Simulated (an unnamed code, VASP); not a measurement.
Two plane-wave programs on TlCl

The input POSCAR:

```
TlCl
1.0
    0.0000000000      3.2195507644      3.2195507644
    3.2195507644      0.0000000000      3.2195507644
    3.2195507644      3.2195507644      0.0000000000
Tl Cl
1 1
Direct
    0.0000000000      0.0000000000      0.0000000000
    0.5000000000      0.5000000000      0.5000000000
```

File INCAR.step1:

```
PREC = Accurate ; ENCUT = 520
EDIFF = 1E-5 ; ISMEAR = -1
SIGMA = 0.05 ; LREAL = F
LASPH = T ; NELM = 100
ALGO = Normal ; ISIF = 2
LWAVE = T ; LCHARG = F
NBANDS = 17 ; GGA = PE
```

INCAR.step2

```
PREC = Accurate ; ENCUT = 520
EDIFF = 1E-6 ; ISMEAR = -1
SIGMA = 0.05 ; LREAL = F
LASPH = T ; NELM = 100
ALGO = Normal ; ISIF = 2
LWAVE = F ; LCHARG = F
GGA = PE ; LHFCALC = T
HFSCREEN = 0.2 ; AEXX = 0.3
PRECFOCK = Fast ; NBANDS = 17
ISTART = 1
```

The input KPOINTS:

```
regular mesh
0
Gamma
  4 4 4
```

Contents of input.yaml:

```yaml
crystal:
  lattice:
    - [0.0, 3.2195507644, 3.2195507644]
    - [3.2195507644, 0.0, 3.2195507644]
    - [3.2195507644, 3.2195507644, 0.0]
  atoms:
    - { symbol: Tl, position: [0.0, 0.0, 0.0] }
    - { symbol: Cl, position: [0.5, 0.5, 0.5] }
hamiltonian:
  xc: { exchange: pbe, correlation: pbe, exx: { coeff: 0.3, omega: 0.2 } }
  pseudopotentials: { kind: paw }
kpoints:
  mp_grid: { grid: [4, 4, 4] }
scf:
  occupations: { method: fermi_dirac, width: 0.05 }
output:
  forces: true
  stress: true
  eigenvalues: true
```

The cell comes from a database or a generator and needn't be the stable form of this composition.

Alike in both runs: task single point; functional HSE(alpha, omega); k mesh 4 × 4 × 4; occupations fermi-dirac, width 0.05 eV; no spin polarisation.

|  | VASP | unnamed code |
| --- | --- | --- |
| version | VASP 6.6.1 | unnamed code |
| potentials or method | VASP PAW PBE potentials, release 64 (Tl_d, Cl) | unnamed-code PAW |
| plane-wave cutoff (eV) | 520 | 420 |
| valence electrons in the cell | 20 | 20 |

|  | VASP | unnamed code | unnamed code less VASP |
| --- | --- | --- | --- |
| gap on the k mesh at the Fermi level (eV) | 3.35 | 3.35 | -0.005 |
| least direct gap on the mesh (eV) | 3.35 | 3.35 | -0.005 |
| pressure (GPa) | 0.7 | 0.7 | +0.04 |

Caveats: the k mesh is coarse (spacing up to 0.42 Å⁻¹), so the values aren't converged, least of all with exact exchange; spin-orbit coupling is left out, which as a rule narrows the gap of such compounds by several tenths of an eV; the PAW data sets were made with another functional, which shifts forces and pressure a little (VASP); the PAW data sets come from PBE, with cores solved anew for the run's functional, which leaves a small shift of forces and pressure (unnamed code); the thresholds are loose for stress (unnamed code). A k mesh can miss the band edges.

How long it took:

|  | VASP | unnamed code |
| --- | --- | --- |
| wall time | not given | 8.8 s |
| run on | 1 core | 2 threads |
| processor | Intel Xeon 6975P-C (Granite Rapids) | AMD EPYC 7R13 (Zen 3) |
| GPUs | none | 1 NVIDIA H100 GPU |
| launch command | `mpirun -np 1 vasp_std > vasp.out` | not recorded |

Each run was timed once on a host shared with other jobs, which can slow it. A run may also have computed things that aren't shown. The unnamed code was a development build.
